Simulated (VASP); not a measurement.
# NbB2 (P6/mmm) in VASP: a series of runs, part 2 of 2

VASP 6.6.1.

### 3 Relaxation of cell and atoms, PBEsol

The input, INCAR:

```
PREC = Accurate ; ENCUT = 520
EDIFF = 1E-7 ; ISMEAR = 0
SIGMA = 0.1 ; LREAL = False
LASPH = True ; NELM = 100
ALGO = Normal ; ISIF = 3
LWAVE = False ; LCHARG = False
GGA = PS ; IBRION = 2
NSW = 80 ; EDIFFG = -0.002
```

The input, KPOINTS:

```
regular mesh
0
Gamma
  6 6 4
```

The input, POSCAR:

```
NbB2                                    
1.0
    3.0827133936     -0.0000000000     -0.0000000000
   -1.5413566968      2.6697081154      0.0000000000
   -0.0000000000      0.0000000000      3.3155853695
  Nb              B             
     1     2
Direct
     0.0000000000000000    0.0000000000000000    0.0000000000000000
     0.3333333300000021    0.6666666699999979    0.5000000000000000
     0.6666666699999979    0.3333333300000021    0.5000000000000000
```

Potentials or basis: VASP PAW PBE potentials, release 64 (Nb_sv, B).

Run with:

```sh
> cat potpaw_PBE.64/Nb_sv/POTCAR potpaw_PBE.64/B/POTCAR > POTCAR
> mpirun -np 1 vasp_std > vasp.out
```

OUTCAR:

```text
PREC = Accurate
   ENCUT = 520
   EDIFF = 1E-7
   ISMEAR = 0
   LREAL = False
   LASPH = True
   NELM = 100
   ISIF = 3
   GGA = PS
   IBRION = 2
   NSW = 80
   EDIFFG = -0.002

 ion  position               nearest neighbor table
   1  0.000  0.000  0.000-   2 2.43   3 2.43   2 2.43   3 2.43   3 2.43   3 2.43   2 2.43   2 2.43
                             3 2.43   3 2.43   2 2.43   2 2.43
   2  0.333  0.667  0.500-   3 1.78   3 1.78   3 1.78   1 2.43   1 2.43   1 2.43   1 2.43   1 2.43
                             1 2.43
   3  0.667  0.333  0.500-   2 1.78   2 1.78   2 1.78   1 2.43   1 2.43   1 2.43   1 2.43   1 2.43
                             1 2.43

  LATTYP: Found a hexagonal cell.
 ALAT       =     3.0827133936
 C/A-ratio  =     1.0755412347

  Lattice vectors:

 A1 = (   3.0827133936,   0.0000000000,   0.0000000000)
 A2 = (  -1.5413566968,   2.6697081154,   0.0000000000)
 A3 = (   0.0000000000,   0.0000000000,   3.3155853695)

Analysis of symmetry for initial positions (statically):
=====================================================================
 Subroutine PRICEL returns:
 Original cell was already a primitive cell.

 Routine SETGRP: Setting up the symmetry group for a
[... 188 lines left out ...]
     11      13.9177      0.00000
     12      15.7833      0.00000
     13      15.7833      0.00000
[... 306 lines left out ...]
  band No.  band energies     occupation
      1     -42.8670      2.00000
      2     -19.3979      2.00000
      3     -19.2321      2.00000
      4     -19.2321      2.00000
      5       2.4109      2.00000
      6       2.4109      2.00000
      7       6.3824      2.00000
      8       8.3006      2.00000
      9       8.3006      2.00000
     10      14.8619      0.00000
     11      17.3401      0.00000
     12      17.3401      0.00000
     13      17.7999      0.00000

------------------------ aborting loop because EDIFF is reached ----------------------------------------

  FORCE on cell =-STRESS in cart. coord.  units (eV):
  Direction    XX          YY          ZZ          XY          YZ          ZX
  --------------------------------------------------------------------------------------
  -------------------------------------------------------------------------------------
  Total       -0.0006898     -0.0006898     -0.0013437      0.0000000     -0.0000000     -0.0000000
  in kB       -0.0405048     -0.0405048     -0.0788942      0.0000000     -0.0000000     -0.0000000
  external PRESSURE =      -0.0533012 kB  Pullay stress =       0.0000000 kB

 VOLUME and BASIS-vectors are now :
 -----------------------------------------------------------------------------
  energy-cutoff  :      520.00
  volume of cell :       27.29
      direct lattice vectors                 reciprocal lattice vectors
     3.082713394  0.000000000  0.000000000     0.324389547  0.187286392  0.000000000
    -1.541356697  2.669708115  0.000000000     0.000000000  0.374572784  0.000000000
     0.000000000  0.000000000  3.315585369     0.000000000  0.000000000  0.301605867

 POSITION                                       TOTAL-FORCE (eV/Angst)
 -----------------------------------------------------------------------------------
      0.00000      0.00000      0.00000         0.000000      0.000000     -0.000000
     -0.00000      1.77981      1.65779        -0.000000      0.000000     -0.000000
      1.54136      0.88990      1.65779         0.000000      0.000000      0.000000
 -----------------------------------------------------------------------------------
    total drift:                                0.000000     -0.000000     -0.000000

  FREE ENERGIE OF THE ION-ELECTRON SYSTEM (eV)
  ---------------------------------------------------
  free  energy   TOTEN  =       -27.4294996567 eV

  energy  without entropy=      -27.4268602417  energy(sigma->0) =      -27.42817995

 reached required accuracy - stopping structural energy minimisation
```

OSZICAR:

```text
N       E                     dE             d eps       ncg     rms          rms(c)
DAV:   1     0.145485815321E+03    0.14549E+03   -0.10170E+04   546   0.145E+03
DAV:   2    -0.231526686135E+02   -0.16864E+03   -0.16404E+03   661   0.489E+02
DAV:   3    -0.302894713014E+02   -0.71368E+01   -0.68543E+01   824   0.829E+01
DAV:   4    -0.306281563517E+02   -0.33869E+00   -0.33794E+00   835   0.171E+01
DAV:   5    -0.306370183792E+02   -0.88620E-02   -0.88598E-02   847   0.232E+00    0.120E+01
DAV:   6    -0.274129804544E+02    0.32240E+01   -0.15659E+01   870   0.321E+01    0.309E+00
DAV:   7    -0.274308554356E+02   -0.17875E-01   -0.47204E-01   706   0.666E+00    0.191E+00
DAV:   8    -0.274295573585E+02    0.12981E-02   -0.86339E-02   992   0.273E+00    0.447E-01
DAV:   9    -0.274296758928E+02   -0.11853E-03   -0.32630E-03   831   0.678E-01    0.115E-01
DAV:  10    -0.274294967159E+02    0.17918E-03   -0.40630E-04   679   0.197E-01    0.344E-02
DAV:  11    -0.274295002068E+02   -0.34909E-05   -0.22382E-05   775   0.568E-02    0.225E-02
DAV:  12    -0.274294997744E+02    0.43241E-06   -0.71781E-06   866   0.358E-02    0.575E-03
DAV:  13    -0.274294997235E+02    0.50912E-07   -0.24666E-06   713   0.165E-02    0.347E-03
DAV:  14    -0.274294996567E+02    0.66821E-07   -0.18754E-07   501   0.649E-03
   1 F= -.27429500E+02 E0= -.27428180E+02  d E =-.274295E+02
```

CONTCAR:

```text
NbB2
   1.00000000000000
     3.0827133936000002    0.0000000000000000    0.0000000000000000
    -1.5413566968000001    2.6697081154000002    0.0000000000000000
     0.0000000000000000    0.0000000000000000    3.3155853694999999
  Nb              B
     1     2
Direct
     0.0000000000000000    0.0000000000000000    0.0000000000000000
     0.3333333300000021    0.6666666699999979    0.5000000000000000
     0.6666666699999979    0.3333333300000021    0.5000000000000000

  0.00000000E+00  0.00000000E+00  0.00000000E+00
  0.00000000E+00  0.00000000E+00  0.00000000E+00
  0.00000000E+00  0.00000000E+00  0.00000000E+00
```

Wall time 7.8 s (1 thread of Intel Xeon Platinum 8259CL at 2.50GHz (Skylake/Cascade Lake), shared host); peak memory 0.14 GiB.

Results:

- Free energy: -27.4295 eV
- Pressure after relaxing: 0.0 GPa
- Band gap on the k mesh: none (metal or under the smearing width)

Final structure:
```
Nb B
1.0
     3.08271    0.00000    0.00000
    -1.54136    2.66971    0.00000
     0.00000    0.00000    3.31559
Nb B
1 2
Cartesian
  0.0000 0.0000 0.0000
  0.0000 1.7798 1.6578
  1.5414 0.8899 1.6578
```

Caveat: the k mesh is coarse (spacing up to 0.47 Å⁻¹), so the values aren't converged; the relaxation stopped at its first step, so nothing moved; the PAW data sets were made with another functional, which shifts forces and pressure a little.
